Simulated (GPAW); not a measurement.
Crystal: Ta3W.

```
W Ta
1.0
     0.00000    3.26717    3.26717
     3.26717    0.00000    3.26717
     3.26717    3.26717    0.00000
W Ta
1 3
Direct
  0.00000 0.00000 0.00000
  0.50000 0.50000 0.50000
  0.75000 0.75000 0.75000
  0.25000 0.25000 0.25000
```

The cell comes from a database or a generator and needn't be the stable form of this composition.

```yaml
Program: GPAW 26.7.0
Task: relaxation of cell and atoms
Functional: PBEsol
Potentials_or_basis: PAW data sets generated in the run's folder for this functional
Cutoff: 600 eV
Basis: pw
k_mesh: 6 × 6 × 6
Occupations: fermi-dirac, width 0.05 eV
Spin: no spin polarisation
```

At the start: pressure -4.6 GPa; volume 17.44 Å³/atom.

Question: Where does the relaxation end?

Answer: Over 3 steps the energy falls by 5.0 meV/atom and the volume is 17.08 Å³/atom (-2.1 %); space group Fm-3m (No. 225, to 0.05 Å).

The path:
| step | energy change (eV) | largest force (eV/Å) | pressure (GPa) | volume (Å³) |
| --- | --- | --- | --- | --- |
| 1 | 0.0000 | 0.0000 | -4.65 | 69.75 |
| 2 | -0.0093 | 0.0000 | -3.46 | 69.37 |
| 3 | -0.0200 | 0.0000 | 0.06 | 68.31 |

Final structure:
```xyz
4
Lattice="0.0000 3.2446 3.2446 3.2446 0.0000 3.2446 3.2446 3.2446 0.0000" Properties=species:S:1:pos:R:3 pbc="T T T"
W     0.0000    0.0000    0.0000
Ta    3.2446    3.2446    3.2446
Ta    4.8669    4.8669    4.8669
Ta    1.6223    1.6223    1.6223
```

Caveat: the real-space grid changes only in steps as the cell moves.

Run time: the PBEsol cell relaxation behind this (4 atoms in its input) took 1.7 min on one thread of Arm Neoverse V2. The host was shared, so the time is rough.
